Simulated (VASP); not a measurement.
# MoSe2 in VASP: further runs, part 2 of 2

VASP 6.6.1. The steps go on from the part before.

### Step 5. Single point, PBE

This run uses another cell than the first one, of 26.98 Å³/atom, 1.301 times its volume.

File INCAR:

```
PREC = Accurate
ENCUT = 350
EDIFF = 1E-7
ISMEAR = 0
SIGMA = 0.05
LREAL = False
LASPH = True
NELM = 120
ALGO = Normal
ISIF = 2
LWAVE = False
LCHARG = False
LDIPOL = True
IDIPOL = 3
DIPOL = 0.5 0.5 0.500
GGA = PE
NBANDS = 72
LVHAR = True
LVACPOTAV = True
```

File KPOINTS:

```
Automatic mesh
0
Gamma
  8 8 1
```

File POSCAR:

```
MoSe2
1.0
    3.2879993385      0.0000000000      0.0000000000
   -1.6439996692      2.8474909548      0.0000000000
    0.0000000000      0.0000000000     34.5750000000
Se Mo
8 4
Direct
    0.3333333333      0.6666666666      0.1735357918
    0.3333333333      0.6666666666      0.2668112798
    0.6666666667      0.3333333334      0.3600867679
    0.6666666667      0.3333333334      0.4533622560
    0.3333333333      0.6666666666      0.5466377440
    0.3333333333      0.6666666666      0.6399132321
    0.6666666667      0.3333333334      0.7331887202
    0.6666666667      0.3333333334      0.8264642082
    0.6666666667      0.3333333334      0.2201735358
    0.3333333333      0.6666666666      0.4067245119
    0.6666666667      0.3333333334      0.5932754881
    0.3333333333      0.6666666666      0.7798264642
```

Potentials or basis: VASP PAW PBE potentials, release 64 (Se, Mo_sv).

Launch:

```sh
cat potpaw_PBE.64/Se/POTCAR potpaw_PBE.64/Mo_sv/POTCAR > POTCAR
mpirun -np 1 vasp_std > vasp.out
```

OUTCAR:

```text
PREC = Accurate
   ENCUT = 350
   EDIFF = 1E-7
   ISMEAR = 0
   LREAL = False
   LASPH = True
   NELM = 120
   ISIF = 2
   GGA = PE

 Found     10 irreducible k-points:

 Following reciprocal coordinates:
            Coordinates               Weight
  0.000000  0.000000  0.000000      1.000000
  0.125000  0.000000  0.000000      6.000000
  0.250000  0.000000  0.000000      6.000000
  0.375000  0.000000  0.000000      6.000000
  0.500000  0.000000  0.000000      3.000000
  0.125000  0.125000  0.000000      6.000000
   k-points           NKPTS =     10   k-points in BZ     NKDIM =     10   number of bands    NBANDS=     72
   number of dos      NEDOS =    301   number of ions     NIONS =     12
   total plane-waves  NPLWV =  86400
   dimension x,y,z NGX =    20 NGY =   20 NGZ =  216
   dimension x,y,z NGXF=    40 NGYF=   40 NGZF=  432
   ions per type =               8   4
   NGX,Y,Z   is equivalent  to a cutoff of  10.11, 10.11, 10.39 a.u.
   NGXF,Y,Z  is equivalent  to a cutoff of  20.22, 20.22, 20.77 a.u.
 SYSTEM =  unknown system
   PREC   = accura    normal or accurate (medium, high low for compatibility)
   ISTART =      0    job   : 0-new  1-cont  2-samecut
   ICHARG =      2    charge: 1-file 2-atom 10-const
   ISPIN  =      1    spin polarized calculation?
   LNONCOLLINEAR =      F non collinear calculations
   LSORBIT =      F    spin-orbit coupling
   LASPH  =      T    aspherical Exc in radial PAW
   ENCUT  =  350.0 eV  25.72 Ry    5.07 a.u.   5.02  5.02 52.74*2*pi/ulx,y,z
   NELM   =    120;   NELMIN=  2; NELMDL= -5     # of ELM steps
   EDIFF  = 0.1E-06   stopping-criterion for ELM
   LREAL  =      F    real-space projection
   EDIFFG = 0.1E-05   stopping-criterion for IOM
   NSW    =      0    number of steps for IOM
   IBRION =     -1    ionic relax: 0-MD 1-quasi-New 2-CG
   NFREE  =      0    steps in history (QN), initial steepest desc. (CG)
   ISIF   =      2    stress and relaxation
   ISYM   =      2    0-nonsym 1-usesym 2-fastsym
   POTIM  = 0.5000    time-step for ionic-motion
   TEBEG  =    0.0;   TEEND  =   0.0 temperature during run
   PSTRESS=    0.0 pullay stress
   NELECT =     104.0000    total number of electrons
   NUPDOWN=      -1.0000    fix difference up-down
   EMIN   =  10.00;   EMAX   =-10.00  energy-range for DOS
   EFERMI =   0.00;   METHOD = LEGACY
   ISMEAR =     0;   SIGMA  =   0.05  broadening in eV -4-tet -1-fermi 0-gaus
   EFERMI_NEDOS =   21; number of points for ismear=-14 and -15
   IALGO  =     38    algorithm
   IMIX   =      4    mixing-type and parameters
     AMIX     =   0.40;   BMIX     =  1.00
     AMIX_MAG =   1.60;   BMIX_MAG =  1.00
  volume/ion in A,a.u.               =      26.98       182.04
  Fermi-wavevector in a.u.,A,eV,Ry     =   1.121245  2.118846 17.105113  1.257190
  Thomas-Fermi vector in A             =   2.257897
   LORBIT       =      0    0 simple, 1 ext, 2 COOP (PROOUT), +10 PAW based schemes
   GGA     = PE    functional components
   LHFCALC =     F    Hartree Fock is set to
   AEXX    =    0.0000 exact exchange contribution
   IVDW    =     0    specifies the selected vdW correction
   LEPSILON=     F    determine dielectric tensor
   LRPA    =     F    only Hartree local field effects (RPA)
 non-spin polarized calculation
 Gauss-broadening in eV      SIGMA  =   0.05
  energy-cutoff  :      350.00
  volume of cell :      323.71
 maximum number of plane-waves:      4867
 NGX is ok and might be reduce to    20
   NGX =  9   NGY =  9   NGZ =105

 dipolmoment           0.000000      0.000000     -0.000000 electrons x Angstroem

 number of electron     103.9999998 magnetization

 dipolmoment           0.000000      0.000000      0.000000 electrons x Angstroem

 Free energy of the ion-electron system (eV)
  ---------------------------------------------------
  ext. energy  EPLUGINS =         0.00000000
  ---------------------------------------------------
  free energy    TOTEN  =       -79.45901084 eV

  energy without entropy =      -79.45901084  energy(sigma->0) =      -79.45901084

 E-fermi :   4.0493     XC(G=0):  -8.2316

 val. band max:        3.6432953444   @ k =   0.0000   0.0000   0.0000
 cond. band min:       4.6826782249   @ k =   0.2500   0.1250   0.0000
 fundamental gap:      1.0393828805
 Fermi energy:         4.0492892962

 k-point     1 :       0.0000    0.0000    0.0000
  band No.  band energies     occupation
      1     -57.5957      2.00000
      2     -57.5957      2.00000
      3     -57.5933      2.00000
      4     -57.5933      2.00000
      5     -31.7844      2.00000
      6     -31.7840      2.00000
[... 56 lines left out ...]
     63       6.4558      0.00000
     64       6.4558      0.00000

 k-point     2 :       0.1250    0.0000    0.0000
  band No.  band energies     occupation
      1     -57.5921      2.00000
      2     -57.5921      2.00000
      3     -57.5897      2.00000
      4     -57.5896      2.00000
      5     -31.7753      2.00000
      6     -31.7752      2.00000
[... 56 lines left out ...]
     63       6.1689      0.00000
     64       6.2263      0.00000

 k-point     3 :       0.2500    0.0000    0.0000
  band No.  band energies     occupation
      1     -57.5831      2.00000
      2     -57.5831      2.00000
      3     -57.5807      2.00000
      4     -57.5807      2.00000
      5     -31.7537      2.00000
      6     -31.7536      2.00000
[... 56 lines left out ...]
     63       6.1662      0.00000
     64       6.3326      0.00000

 k-point     4 :       0.3750    0.0000    0.0000
  band No.  band energies     occupation
      1     -57.5741      2.00000
      2     -57.5740      2.00000
      3     -57.5716      2.00000
      4     -57.5716      2.00000
      5     -31.8494      2.00000
      6     -31.8493      2.00000
[... 56 lines left out ...]
     63       6.8273      0.00000
     64       7.1260      0.00000

 k-point     5 :       0.5000    0.0000    0.0000
  band No.  band energies     occupation
      1     -57.5703      2.00000
      2     -57.5703      2.00000
      3     -57.5679      2.00000
      4     -57.5679      2.00000
      5     -31.8895      2.00000
      6     -31.8894      2.00000
[... 56 lines left out ...]
     63       7.0496      0.00000
     64       7.2933      0.00000

 k-point     6 :       0.1250    0.1250    0.0000
  band No.  band energies     occupation
      1     -57.5857      2.00000
      2     -57.5857      2.00000
      3     -57.5833      2.00000
      4     -57.5833      2.00000
      5     -31.7600      2.00000
      6     -31.7600      2.00000
[... 56 lines left out ...]
     63       5.8481      0.00000
     64       5.8780      0.00000

 [... further k-points ...]

 [bands above 64 left out]

------------------------ aborting loop because EDIFF is reached ----------------------------------------

  FORCE on cell =-STRESS in cart. coord.  units (eV):
  Direction    XX          YY          ZZ          XY          YZ          ZX
  --------------------------------------------------------------------------------------
  -------------------------------------------------------------------------------------
  Total        8.9896170      8.9896170     16.8943041      0.0000000      0.0000000      0.0000000
  in kB       44.4933914     44.4933914     83.6170085      0.0000000      0.0000000      0.0000000
  external PRESSURE =      57.5345971 kB  Pullay stress =       0.0000000 kB

 VOLUME and BASIS-vectors are now :
 -----------------------------------------------------------------------------
  energy-cutoff  :      350.00
  volume of cell :      323.71
      direct lattice vectors                 reciprocal lattice vectors
     3.287999339  0.000000000  0.000000000     0.304136314  0.175593183  0.000000000
    -1.643999669  2.847490955  0.000000000     0.000000000  0.351186366  0.000000000
     0.000000000  0.000000000 34.575000000     0.000000000  0.000000000  0.028922632

 POSITION                                       TOTAL-FORCE (eV/Angst)
 -----------------------------------------------------------------------------------
      0.00000      1.89833      6.00000        -0.000000     -0.000000     -1.239281
      0.00000      1.89833      9.22500        -0.000000     -0.000000      1.150375
      1.64400      0.94916     12.45000        -0.000000     -0.000000     -1.148489
      1.64400      0.94916     15.67500         0.000000      0.000000      1.148235
      0.00000      1.89833     18.90000         0.000000     -0.000000     -1.148235
      0.00000      1.89833     22.12500        -0.000000      0.000000      1.148489
      1.64400      0.94916     25.35000         0.000000      0.000000     -1.150375
      1.64400      0.94916     28.57500        -0.000000      0.000000      1.239281
      1.64400      0.94916      7.61250         0.000000      0.000000     -0.039573
      0.00000      1.89833     14.06250        -0.000000     -0.000000     -0.000490
      1.64400      0.94916     20.51250         0.000000      0.000000      0.000490
      0.00000      1.89833     26.96250         0.000000      0.000000      0.039573
 -----------------------------------------------------------------------------------
    total drift:                               -0.000000      0.000000      0.000000

  FREE ENERGIE OF THE ION-ELECTRON SYSTEM (eV)
  ---------------------------------------------------
  free  energy   TOTEN  =       -79.4590108409 eV

  energy  without entropy=      -79.4590108409  energy(sigma->0) =      -79.45901084

 vacuum level on the upper side and lower side of the slab         8.539         8.539
```

Wall time 4 min (1 thread of Intel Xeon Platinum 8259CL at 2.50GHz (Skylake/Cascade Lake), shared host); peak memory 0.32 GiB.

These settings aren't checked as converged: the numbers below hold their error.

Results:

```yaml
Free_energy: -79.4590 eV
Largest_force: 1.239 eV/Å
Band_gap_on_the_k_mesh: 1.04 eV, indirect (least direct gap 1.66 eV)
Ionisation_potential_of_the_upper_face: 4.90 eV
```

Caveat: the cell's inner coordinates are idealised or old, which leaves forces on the atoms.
